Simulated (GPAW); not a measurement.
Ti3Nb:

```
Nb Ti
1.0
     4.13343    0.00000    0.00000
     0.00000    4.13343    0.00000
     0.00000    0.00000    4.13343
Nb Ti
1 3
Cartesian
  0.0000 0.0000 0.0000
  2.0667 2.0667 0.0000
  2.0667 0.0000 2.0667
  0.0000 2.0667 2.0667
```

The cell comes from a database or a generator and needn't be the stable form of this composition.

* Program: GPAW 26.7.0
* Task: relaxation of cell and atoms
* Functional: PBEsol
* Dispersion: D4
* Potentials or basis: PAW data sets generated in the run's folder for this functional
* Cutoff: 600 eV
* Basis: pw
* k mesh: 7 × 7 × 7
* Occupations: fermi-dirac, width 0.05 eV
* Spin: no spin polarisation

At the start: pressure -6.6 GPa; volume 17.66 Å³/atom.

How do energy, volume and symmetry change on relaxing?

Over 4 steps the energy falls by 16.8 meV/atom and the volume is 16.72 Å³/atom (-5.3 %); space group Pm-3m (No. 221, to 0.05 Å).

The path:
```csv
step,energy change (eV),largest force (eV/Å),pressure (GPa),volume (Å³)
1,0.0000,0.0000,-6.59,70.62
2,-0.0192,0.0000,-5.73,70.07
3,-0.0664,0.0000,0.28,66.73
4,-0.0671,0.0000,-0.01,66.87
```

Final structure:
```
Nb Ti
1.0
     4.05901    0.00000    0.00000
     0.00000    4.05901    0.00000
     0.00000    0.00000    4.05901
Nb Ti
1 3
Direct
  0.00000 0.00000 0.00000
  0.50000 0.50000 0.00000
  0.50000 0.00000 0.50000
  0.00000 0.50000 0.50000
```

Caveat: the real-space grid changes only in steps as the cell moves; pairwise dispersion overbinds metals, which lowers pressure and volume.

Time and hardware: the PBEsol+D4 cell relaxation behind this (4 atoms in its input) took 2.7 min on one thread of Arm Neoverse V1. The host was shared with other jobs.
